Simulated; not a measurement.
AlCuCl4: a ladder of calculations

Cell of run 1: a computed structure from the Materials Project (it need not be an observed phase), taken as it stands.

```cif
data_AlCuCl4
_symmetry_space_group_name_H-M 'P-42c'
_symmetry_Int_Tables_number 112
_cell_length_a 5.4351
_cell_length_b 5.4351
_cell_length_c 9.9769
_cell_angle_alpha 90.000
_cell_angle_beta 90.000
_cell_angle_gamma 90.000
loop_
_atom_site_label
_atom_site_type_symbol
_atom_site_symmetry_multiplicity
_atom_site_Wyckoff_symbol
_atom_site_fract_x
_atom_site_fract_y
_atom_site_fract_z
Al Al 2 d 0.0000 0.5000 0.2500
Cu Cu 2 e 0.0000 0.0000 0.0000
Cl Cl 8 n 0.2717 0.2329 0.8725
```

One atom of each set is listed.

Relaxed positions (PBE, cell held):

Al (0.0000, 0.5000, 0.2500)
Cu (0.0000, 0.0000, 0.0000)
Cl (0.2708, 0.2357, 0.8725)

All runs are DFT with the program (plane waves and PAW, scalar-relativistic unless spin–orbit coupling is named, Γ-centred meshes, Fermi–Dirac smearing where given) in this cell.

Run 1: PBE, atoms as given; 420 eV, 5×5×3 k-points, smearing 0.02 eV.
Run 2: PBE, atoms relaxed; 420 eV, 5×5×3 k-points, smearing 0.02 eV.
Run 3: r2SCAN, at the relaxed atoms; 500 eV, 5×5×3 k-points, smearing 0.02 eV.

(1) What does each run give, and what moves the gradients most?

## Answers

(1) 

```json
{"run": "1", "Al V_zz (η)": "-0.11 (0.54)", "Cu V_zz (η)": "-0.40 (0.00)", "Cl V_zz (η)": "12.00 (0.83)"}
{"run": "2", "Al V_zz (η)": "0.15 (0.21)", "Cu V_zz (η)": "-0.37 (0.00)", "Cl V_zz (η)": "12.14 (0.84)"}
{"run": "3", "Al V_zz (η)": "0.15 (0.23)", "Cu V_zz (η)": "-0.25 (0.00)", "Cl V_zz (η)": "11.54 (0.79)"}
```

V_zz in 10²¹ V/m². Against run 1, the gradient tensors on these sites move by at most 0.39 in run 2 (Cl), 0.86 in run 3 (Cl). Taken one at a time, the functional (r2SCAN with its higher cutoff) moves the tensors on these sites by up to 0.81 (largest principal value of the change, on Cl), the positions of the atoms (as given or relaxed) by 0.39 (Cl). On some sites the largest principal value moves to another axis from run to run, and the sign of V_zz can flip with it.

With these PAW files V_zz is typically within 2 to 3 % of all-electron values, but misses above 10 % occur on Al.

Cost: 3 timed runs behind this (inputs of 12 atoms) took 34 to 69 s of wall time each, on one thread of Arm Neoverse V1. Launch command: `dft run input.yaml --threads 1 --pin off --max-ram 2560MiB --backend cpu --events-out ev --progress --plain --runs-dir out`. The hosts were shared, and the program was a development build.
